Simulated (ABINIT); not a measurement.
Runs of ABINIT 10.8.3 (patched build) on CaClF (Rorisite). The structure is tetragonal, space group P4/nmm (No. 129). Conventional cell: a = 3.894 Å, b = 3.894 Å, c = 6.818 Å, α = 90.00°, β = 90.00°, γ = 90.00°. Around Ca (site symmetry 4mm) lie 4 F at 2.36 Å. Around Cl (site symmetry 4mm) lie 5 Ca at 2.96 to 3.05 Å and 4 F at 3.12 Å and 4 Cl at 3.38 Å. F (site symmetry -4m2) has 4 Ca at 2.36 Å as nearest neighbours. 

| task | level | cell | k mesh | cutoff (eV) | cutoff smearing ecutsm (Ha) | optimiser | force threshold (eV/Å) | dispersion computed by | fine-grid cutoff | gap on the mesh (eV) | pressure (GPa) | relaxed volume (Å³/atom) | largest force (eV/Å) |
| --- | --- | --- | --- | --- | --- | --- | --- | --- | --- | --- | --- | --- | --- |
| relaxation of cell and atoms | PBE+D3(BJ) | relaxed | 5 × 5 × 3 | 680 | 0.5 | BFGS | 0.01 | simple-dftd3 1.7.0 | 1278.94 eV | 5.64 | 0.0 | 17.00 | 0.01 |
| relaxation of cell and atoms | PBE+D4 | relaxed | 5 × 5 × 3 | 680 | 0.5 | BFGS | 0.01 | dftd4 4.3.1 | 1278.94 eV | 5.65 | 0.0 | 17.19 | 0.01 |
| band structure | PBEsol | as given | 7 × 7 × 4 | 816 | - | - | - | - | 1414.99 eV | 5.52 | -2.5 | - | 0.16 |
| band structure | SCAN | as given | 7 × 7 × 4 | 816 | - | - | - | - | 1414.99 eV | 6.29 | -1.8 | - | (b) |
| relaxation of cell and atoms | PBE | relaxed | 5 × 5 × 3 | 680 | 0.5 | BFGS | 0.01 | - | 1278.94 eV | 5.68 | 0.0 | 17.72 | - |
| band structure | r2SCAN | as given | 7 × 7 × 4 | 816 | - | - | - | - | 1414.99 eV | 6.27 | (a) | - | 0.14 |
| band structure | BLYP | as given | 7 × 7 × 4 | 816 | - | - | - | - | 1414.99 eV | 5.68 | 3.2 | - | 0.02 |
| band structure | LDA | as given | 7 × 7 × 4 | 816 | - | - | - | - | 1414.99 eV | 5.39 | -5.9 | - | 0.32 |

Alike in all rows: potentials or basis JTH PAW PBE v2.0; no spin polarisation; smearing fermi-dirac 0.05 eV.

Question: Estimate the missing entries.

Answer: (a) -1.2; (b) 0.20.

Caveats: the PAW data sets were made with another functional, which shifts forces and pressure a little (some runs); an odd mesh through Γ misses points on the zone boundary, where band edges often lie (some runs).

Timing: 8 timed runs behind this (inputs of 6 atoms) needed 1.7 to 9.5 min of wall time each (median 3.7 min), on 4 MPI ranks of Arm Neoverse V1 or Arm Neoverse V2. Of these: PBE+D3(BJ) cell relaxation, 1.7 min; LDA band structure, 3.6 min; PBEsol band structure, 3.7 min; PBE+D4 cell relaxation, 3.8 min; r2SCAN band structure, 9.5 min; SCAN band structure, 9.5 min. Launch command of the longest: `mpirun --bind-to none -np 4 abinit run.abi > log 2>&1`. Each time covers all that its run computed. The hosts were shared, so the times are rough.
